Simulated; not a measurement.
Something may be wrong with this unnamed-code calculation of SbAs.

The input input.yaml:

```yaml
crystal:
  lattice:
    - [2.01275, 1.1620617543, 3.6123333333]
    - [-2.01275, 1.1620617543, 3.6123333333]
    - [0.0, -2.3241235086, 3.6123333333]
  atoms:
    - { symbol: Sb, position: [0.5, 0.5, 0.5] }
    - { symbol: As, position: [0.0, 0.0, 0.0] }
hamiltonian:
  xc: lda
  pseudopotentials: { kind: paw, xc_functional: lda, accuracy: standard }
kpoints:
  mp_grid: { grid: [8, 8, 8] }
scf:
  occupations: { method: fixed }
  mixing: { algorithm: anderson, beta: 0.005, ndim: 1 }
  max_iter: 75
output:
  forces: true
  stress: true
  eigenvalues: true
  bader: true
  populations: true
```

Potentials or basis: JTH PAW LDA.

Launch:

```sh
$ dft run input.yaml --threads 1 --pin off --max-ram 2560MiB --backend cpu --events-out ev --progress --plain --runs-dir out
```

Output:

```text
Warning: the checks of this Sb dataset prove no rule for summing its radial tables, as where they were carried onto another mesh than they were made on, and Gregory's rule is taken, under which a leading mesh point left out moves its sums only by what lay on the interval it spanned. That does not make them correct, and they differ from Quantum ESPRESSO's on this file; a re-export a fraction of a mesh step off can move them. hamiltonian.pseudopotentials.radial_quadrature: simpson_from_first_knot sums it by `pw.x`'s rule; on a PAW file no value gives `pw.x`'s numbers. What more to know: hamiltonian.pseudopotentials.radial_quadrature, in the input reference
[... 98 lines left out ...]
SCF iter  75: F=—  HF=-11097.232065 eV  |F-HF|=—  |Δ(HF+E_count)|=   1.53e-4  Δρ=1.14e-2  dr2=6.23e-2  ethr=2.10e-4  ⟨swp⟩=1.0  Hψ=2730  notcnv=0
Error: did not converge after 75 iterations: dr2 = 6.23e-2 (threshold 1.00e-7), under the density mixer `anderson`; at k-index 64, counted from 0 in this SCF's own list of k-points, the highest band that the last eigensolve's fill by count filled, 10.483281 eV, and the lowest that it left empty, 10.483281 eV, lay 3.717e-11 eV apart, the closest at any k-point: where those lie closer than the levels still move from one iteration to the next, and no symmetry of the run holds them equal, such a fill need not settle, and opposed starting moments at zero total moment, or else a narrow smearing, may settle it (`scf.occupations.method`, Limitations, in the input reference); raise `scf.max_iter`, which need not help a stalled SCF, or adjust the mixing (`scf.mixing`) or, under a smearing, its width (`scf.occupations.width`, in either direction: another width is another result); this SCF holds its density and magnetisation to the symmetry operations that it keeps, and cannot end on a state that breaks one of them: if the state sought breaks one, re-run with `crystal.symmetry.detect: false`, without `crystal.symmetry.time_reversal: true`, on a non-collinear deck whose state breaks time reversal, with `crystal.symmetry.time_reversal: false` beside it (there exact exchange or a DFT+U term alone can polarise the run; a magnetic state wants starting moments), where the deck allows it (that run may end on another state, and need not converge either)
```

Q: How did it end, and where is the flaw?

A: The run did not converge. The input holds a flaw that was put in on purpose: mixing far too weak (scf.mixing = algorithm anderson, beta 0.005, ndim 1).

Run time: a run of the unnamed-code calculation behind this (2 atoms in its input) lasted 36 s of wall time on one thread of AMD EPYC 9R45 (Zen 5). The host was shared, so the time is rough. The unnamed code was a development build.
